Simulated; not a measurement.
## NbAs₂: equilibrium cell

Method: plane-wave DFT with PAW (420 eV, 500 eV for r²SCAN). Each run relaxes cell and atoms to zero pressure from this start:

```cif
data_structure
_symmetry_space_group_name_H-M 'P 1'
_symmetry_Int_Tables_number 1
_cell_length_a 4.9823
_cell_length_b 4.9823
_cell_length_c 7.7990
_cell_angle_alpha 117.503
_cell_angle_beta 117.503
_cell_angle_gamma 39.852
_cell_volume 108.06
loop_
_atom_site_label
_atom_site_type_symbol
_atom_site_fract_x
_atom_site_fract_y
_atom_site_fract_z
_atom_site_occupancy
Nb1 Nb 0.15740 0.15740 0.19650 1
Nb2 Nb 0.84260 0.84260 0.80350 1
As1 As 0.40590 0.40590 0.10840 1
As2 As 0.59410 0.59410 0.89160 1
As3 As 0.86000 0.86000 0.47200 1
As4 As 0.14000 0.14000 0.52800 1
```

| Item | Value |
| --- | --- |
| Γ-centred k-mesh | 12×12×6 |
| occupation rule | Gaussian smearing, 0.1 eV |
| spin treatment | unpolarised |

Lengths are those of the conventional cell, space group C2/m.

Order by relaxed volume, smallest first.
A. PBEsol
B. PBE
C. r2SCAN
D. LDA

D (17.39 Å³/atom), A (17.71 Å³/atom), C (18.22 Å³/atom), B (18.38 Å³/atom).

```tsv
functional	a (Å)	b (Å)	c (Å)	β (°)	volume (Å³/atom)	gap on mesh (eV)
LDA	9.275	3.343	7.722	119.38	17.39	metal
PBEsol	9.333	3.361	7.773	119.38	17.71	metal
PBE	9.435	3.411	7.868	119.40	18.38	metal
r2SCAN	9.374	3.416	7.841	119.47	18.22	metal
```

Cost: 4 runs of about 20 core-minutes in all, on Intel Xeon 6975P-C (Granite Rapids) (shared hosts).